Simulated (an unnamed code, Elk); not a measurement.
Bands of CdTe

```xyz
2
Lattice="0.0000 3.2050 3.2050 3.2050 0.0000 3.2050 3.2050 3.2050 0.0000" Properties=species:S:1:pos:R:3 pbc="T T T"
Cd    0.0000    0.0000    0.0000
Te    4.8075    4.8075    4.8075
```

Atom numbers follow the list: Cd1, Te2.

Conventional cell: a = 6.410 Å, b = 6.410 Å, c = 6.410 Å, α = 90.00°, β = 90.00°, γ = 90.00°. Cd (atom 1) is surrounded by 4 Te at 2.78 Å. Te (atom 2) has 4 Cd at 2.78 Å as nearest neighbours.

The cell is COD entry 1010539, as deposited and not checked against the literature; nothing was relaxed. It differs from other determinations.

Spin–orbit coupling is left out, though it moves levels of the heavy atoms by tenths of an eV or more.

These are results of Elk 11.2.3 with local patches, DFT, PBE, all-electron APW+lo, Dirac cores, scalar-relativistic bands, not measurements.

The runs use a Γ-centred 8×8×8 k mesh, Fermi–Dirac smearing of 0.0816 eV, R·Kmax = 8 on the mean sphere radius, lmax = 10, no spin polarisation; the unnamed code's LAPW agrees with Elk's plain run of this crystal within 0.15 eV in the gap (where the two part, Elk's levels and gaps are left out).

Points in fractions of the reciprocal vectors of this cell: Γ (0, 0, 0), X (-0.5, -0.5, 0), U (-0.375, -0.375, 0.25), K (-0.375, 0, 0.375), L (0, 0, 0.5), W (-0.5, -0.25, 0.25). The path runs Γ–X–U–K–Γ–L–W–X. Energies are in eV from the top of the valence band; (×n) counts levels within 4 meV of each other, which need not be degenerate by symmetry.

(1) Metal or insulator at this level of theory?

(2) Tabulate bands 14 to 20, counted from the lowest band of the run, along the path.

(3) What is the character of the state at the top of the valence band on the path?

(4) What is the character of the state at the bottom of the conduction band on the path?

Answers

(1) An insulator or semiconductor: gap 0.86 eV, direct at Γ.

(2) 
```json
{"k (1/Å)": "0.00", "point": "Γ", "band 14": "-8.11", "band 15": "0.00", "band 16": "0.00", "band 17": "0.00", "band 18": "0.86", "band 19": "4.58", "band 20": "4.58"}
{"k (1/Å)": "0.09", "point": "", "band 14": "-8.11", "band 15": "-0.34", "band 16": "-0.07", "band 17": "-0.07", "band 18": "1.21", "band 19": "4.46", "band 20": "4.68"}
{"k (1/Å)": "0.19", "point": "", "band 14": "-8.10", "band 15": "-0.90", "band 16": "-0.25", "band 17": "-0.25", "band 18": "1.78", "band 19": "4.18", "band 20": "4.95"}
{"k (1/Å)": "0.28", "point": "", "band 14": "-8.10", "band 15": "-1.48", "band 16": "-0.50", "band 17": "-0.50", "band 18": "2.35", "band 19": "3.84", "band 20": "5.35"}
{"k (1/Å)": "0.37", "point": "", "band 14": "-8.09", "band 15": "-2.05", "band 16": "-0.79", "band 17": "-0.79", "band 18": "2.80", "band 19": "3.53", "band 20": "5.84"}
{"k (1/Å)": "0.47", "point": "", "band 14": "-8.09", "band 15": "-2.60", "band 16": "-1.09", "band 17": "-1.09", "band 18": "2.99", "band 19": "3.35", "band 20": "6.39"}
{"k (1/Å)": "0.56", "point": "", "band 14": "-8.02", "band 15": "-3.11", "band 16": "-1.36", "band 17": "-1.36", "band 18": "2.86", "band 19": "3.30", "band 20": "6.99"}
{"k (1/Å)": "0.65", "point": "", "band 14": "-7.91", "band 15": "-3.58", "band 16": "-1.59", "band 17": "-1.59", "band 18": "2.70", "band 19": "3.17", "band 20": "7.47"}
{"k (1/Å)": "0.75", "point": "", "band 14": "-7.78", "band 15": "-3.98", "band 16": "-1.78", "band 17": "-1.78", "band 18": "2.59", "band 19": "2.99", "band 20": "8.04"}
{"k (1/Å)": "0.84", "point": "", "band 14": "-7.66", "band 15": "-4.28", "band 16": "-1.91", "band 17": "-1.91", "band 18": "2.54", "band 19": "2.81", "band 20": "8.60"}
{"k (1/Å)": "0.93", "point": "", "band 14": "-7.58", "band 15": "-4.45", "band 16": "-1.97", "band 17": "-1.97", "band 18": "2.54", "band 19": "2.69", "band 20": "8.97"}
{"k (1/Å)": "0.98", "point": "X", "band 14": "-7.57", "band 15": "-4.47", "band 16": "-1.98", "band 17": "-1.98", "band 18": "2.55", "band 19": "2.67", "band 20": "9.02"}
{"k (1/Å)": "1.02", "point": "", "band 14": "-7.57", "band 15": "-4.47", "band 16": "-2.00", "band 17": "-1.97", "band 18": "2.57", "band 19": "2.70", "band 20": "8.92"}
{"k (1/Å)": "1.11", "point": "", "band 14": "-7.56", "band 15": "-4.45", "band 16": "-2.16", "band 17": "-1.93", "band 18": "2.64", "band 19": "2.99", "band 20": "8.48"}
{"k (1/Å)": "1.20", "point": "", "band 14": "-7.54", "band 15": "-4.43", "band 16": "-2.41", "band 17": "-1.84", "band 18": "2.72", "band 19": "3.55", "band 20": "7.99"}
{"k (1/Å)": "1.28", "point": "", "band 14": "-7.53", "band 15": "-4.39", "band 16": "-2.62", "band 17": "-1.72", "band 18": "2.82", "band 19": "4.23", "band 20": "7.57"}
{"k (1/Å)": "1.33", "point": "U", "band 14": "-7.52", "band 15": "-4.37", "band 16": "-2.70", "band 17": "-1.64", "band 18": "2.88", "band 19": "4.57", "band 20": "7.43"}
{"k (1/Å)": "1.37", "point": "", "band 14": "-7.53", "band 15": "-4.37", "band 16": "-2.71", "band 17": "-1.64", "band 18": "2.94", "band 19": "4.67", "band 20": "7.24"}
{"k (1/Å)": "1.47", "point": "", "band 14": "-7.53", "band 15": "-4.35", "band 16": "-2.68", "band 17": "-1.72", "band 18": "3.26", "band 19": "4.83", "band 20": "6.42"}
{"k (1/Å)": "1.56", "point": "", "band 14": "-7.53", "band 15": "-4.33", "band 16": "-2.61", "band 17": "-1.84", "band 18": "3.74", "band 19": "4.81", "band 20": "5.79"}
{"k (1/Å)": "1.65", "point": "", "band 14": "-7.53", "band 15": "-4.33", "band 16": "-2.59", "band 17": "-1.88", "band 18": "3.94", "band 19": "4.72", "band 20": "5.67"}
{"k (1/Å)": "1.74", "point": "", "band 14": "-7.53", "band 15": "-4.34", "band 16": "-2.65", "band 17": "-1.78", "band 18": "3.49", "band 19": "4.86", "band 20": "6.06"}
{"k (1/Å)": "1.83", "point": "", "band 14": "-7.53", "band 15": "-4.36", "band 16": "-2.71", "band 17": "-1.66", "band 18": "3.07", "band 19": "4.76", "band 20": "6.83"}
{"k (1/Å)": "1.93", "point": "K", "band 14": "-7.52", "band 15": "-4.37", "band 16": "-2.70", "band 17": "-1.64", "band 18": "2.88", "band 19": "4.57", "band 20": "7.43"}
{"k (1/Å)": "2.02", "point": "", "band 14": "-7.55", "band 15": "-4.32", "band 16": "-2.77", "band 17": "-1.45", "band 18": "3.02", "band 19": "5.12", "band 20": "7.02"}
{"k (1/Å)": "2.12", "point": "", "band 14": "-7.62", "band 15": "-4.21", "band 16": "-2.68", "band 17": "-1.24", "band 18": "3.15", "band 19": "5.27", "band 20": "6.54"}
{"k (1/Å)": "2.21", "point": "", "band 14": "-7.73", "band 15": "-4.03", "band 16": "-2.47", "band 17": "-1.01", "band 18": "3.21", "band 19": "5.23", "band 20": "6.08"}
{"k (1/Å)": "2.31", "point": "", "band 14": "-7.86", "band 15": "-3.73", "band 16": "-2.16", "band 17": "-0.78", "band 18": "3.17", "band 19": "5.23", "band 20": "5.57"}
{"k (1/Å)": "2.40", "point": "", "band 14": "-7.99", "band 15": "-3.34", "band 16": "-1.79", "band 17": "-0.57", "band 18": "3.02", "band 19": "5.09", "band 20": "5.40"}
{"k (1/Å)": "2.49", "point": "", "band 14": "-8.08", "band 15": "-2.85", "band 16": "-1.38", "band 17": "-0.39", "band 18": "2.78", "band 19": "4.76", "band 20": "5.20"}
{"k (1/Å)": "2.59", "point": "", "band 14": "-8.10", "band 15": "-2.29", "band 16": "-0.96", "band 17": "-0.24", "band 18": "2.48", "band 19": "4.54", "band 20": "4.98"}
{"k (1/Å)": "2.68", "point": "", "band 14": "-8.10", "band 15": "-1.67", "band 16": "-0.58", "band 17": "-0.13", "band 18": "2.13", "band 19": "4.43", "band 20": "4.81"}
{"k (1/Å)": "2.78", "point": "", "band 14": "-8.11", "band 15": "-1.02", "band 16": "-0.27", "band 17": "-0.06", "band 18": "1.69", "band 19": "4.45", "band 20": "4.69"}
{"k (1/Å)": "2.87", "point": "", "band 14": "-8.11", "band 15": "-0.38", "band 16": "-0.07", "band 17": "-0.01", "band 18": "1.20", "band 19": "4.53", "band 20": "4.61"}
{"k (1/Å)": "2.97", "point": "Γ", "band 14": "-8.11", "band 15": "0.00", "band 16": "0.00", "band 17": "0.00", "band 18": "0.86", "band 19": "4.58", "band 20": "4.58"}
{"k (1/Å)": "3.06", "point": "", "band 14": "-8.11", "band 15": "-0.36", "band 16": "-0.03", "band 17": "-0.03", "band 18": "1.16", "band 19": "4.56", "band 20": "4.63"}
{"k (1/Å)": "3.15", "point": "", "band 14": "-8.11", "band 15": "-1.00", "band 16": "-0.11", "band 17": "-0.11", "band 18": "1.59", "band 19": "4.56", "band 20": "4.75"}
{"k (1/Å)": "3.23", "point": "", "band 14": "-8.11", "band 15": "-1.67", "band 16": "-0.22", "band 17": "-0.22", "band 18": "1.90", "band 19": "4.70", "band 20": "4.91"}
{"k (1/Å)": "3.32", "point": "", "band 14": "-8.11", "band 15": "-2.34", "band 16": "-0.36", "band 17": "-0.36", "band 18": "2.03", "band 19": "5.06", "band 20": "5.07"}
{"k (1/Å)": "3.41", "point": "", "band 14": "-8.11", "band 15": "-2.97", "band 16": "-0.49", "band 17": "-0.49", "band 18": "2.03", "band 19": "5.18", "band 20": "5.18"}
{"k (1/Å)": "3.50", "point": "", "band 14": "-8.05", "band 15": "-3.54", "band 16": "-0.61", "band 17": "-0.61", "band 18": "1.98", "band 19": "5.23", "band 20": "5.23"}
{"k (1/Å)": "3.59", "point": "", "band 14": "-7.92", "band 15": "-4.03", "band 16": "-0.71", "band 17": "-0.71", "band 18": "1.92", "band 19": "5.23", "band 20": "5.23"}
{"k (1/Å)": "3.68", "point": "", "band 14": "-7.81", "band 15": "-4.39", "band 16": "-0.78", "band 17": "-0.78", "band 18": "1.88", "band 19": "5.21", "band 20": "5.21"}
{"k (1/Å)": "3.77", "point": "", "band 14": "-7.74", "band 15": "-4.59", "band 16": "-0.82", "band 17": "-0.82", "band 18": "1.85", "band 19": "5.19", "band 20": "5.19"}
{"k (1/Å)": "3.82", "point": "L", "band 14": "-7.73", "band 15": "-4.62", "band 16": "-0.83", "band 17": "-0.83", "band 18": "1.85", "band 19": "5.19", "band 20": "5.19"}
{"k (1/Å)": "3.86", "point": "", "band 14": "-7.72", "band 15": "-4.61", "band 16": "-0.87", "band 17": "-0.84", "band 18": "1.90", "band 19": "5.16", "band 20": "5.21"}
{"k (1/Å)": "3.95", "point": "", "band 14": "-7.71", "band 15": "-4.58", "band 16": "-1.19", "band 17": "-0.91", "band 18": "2.24", "band 19": "4.96", "band 20": "5.39"}
{"k (1/Å)": "4.05", "point": "", "band 14": "-7.68", "band 15": "-4.51", "band 16": "-1.65", "band 17": "-1.06", "band 18": "2.72", "band 19": "4.73", "band 20": "5.71"}
{"k (1/Å)": "4.14", "point": "", "band 14": "-7.63", "band 15": "-4.43", "band 16": "-2.08", "band 17": "-1.28", "band 18": "3.19", "band 19": "4.59", "band 20": "6.01"}
{"k (1/Å)": "4.23", "point": "", "band 14": "-7.59", "band 15": "-4.36", "band 16": "-2.41", "band 17": "-1.55", "band 18": "3.60", "band 19": "4.58", "band 20": "5.94"}
{"k (1/Å)": "4.32", "point": "", "band 14": "-7.54", "band 15": "-4.33", "band 16": "-2.58", "band 17": "-1.85", "band 18": "3.94", "band 19": "4.68", "band 20": "5.68"}
{"k (1/Å)": "4.42", "point": "", "band 14": "-7.50", "band 15": "-4.34", "band 16": "-2.56", "band 17": "-2.14", "band 18": "4.21", "band 19": "4.74", "band 20": "5.56"}
{"k (1/Å)": "4.51", "point": "W", "band 14": "-7.48", "band 15": "-4.35", "band 16": "-2.45", "band 17": "-2.34", "band 18": "4.36", "band 19": "4.69", "band 20": "5.61"}
{"k (1/Å)": "4.60", "point": "", "band 14": "-7.49", "band 15": "-4.36", "band 16": "-2.42", "band 17": "-2.31", "band 18": "4.14", "band 19": "4.27", "band 20": "6.09"}
{"k (1/Å)": "4.69", "point": "", "band 14": "-7.51", "band 15": "-4.39", "band 16": "-2.32", "band 17": "-2.24", "band 18": "3.67", "band 19": "3.69", "band 20": "6.91"}
{"k (1/Å)": "4.78", "point": "", "band 14": "-7.54", "band 15": "-4.42", "band 16": "-2.19", "band 17": "-2.14", "band 18": "3.16", "band 19": "3.24", "band 20": "7.78"}
{"k (1/Å)": "4.87", "point": "", "band 14": "-7.56", "band 15": "-4.45", "band 16": "-2.07", "band 17": "-2.05", "band 18": "2.78", "band 19": "2.89", "band 20": "8.44"}
{"k (1/Å)": "4.95", "point": "", "band 14": "-7.57", "band 15": "-4.47", "band 16": "-1.99", "band 17": "-1.99", "band 18": "2.57", "band 19": "2.69", "band 20": "8.92"}
{"k (1/Å)": "5.00", "point": "X", "band 14": "-7.57", "band 15": "-4.47", "band 16": "-1.98", "band 17": "-1.98", "band 18": "2.55", "band 19": "2.67", "band 20": "9.02"}
```

(3) Te p 51 %, Cd d 8 %, Cd p 3 % inside the spheres, with 38 % between them (or in higher l).

(4) Cd s 30 %, Te s 25 % inside the spheres, with 45 % between them (or in higher l).

Wall-clock times with 2 atoms in the input: unnamed code, 28 s on one thread of Arm Neoverse V2. The hosts were shared, so the times are rough. The unnamed code was a development build.
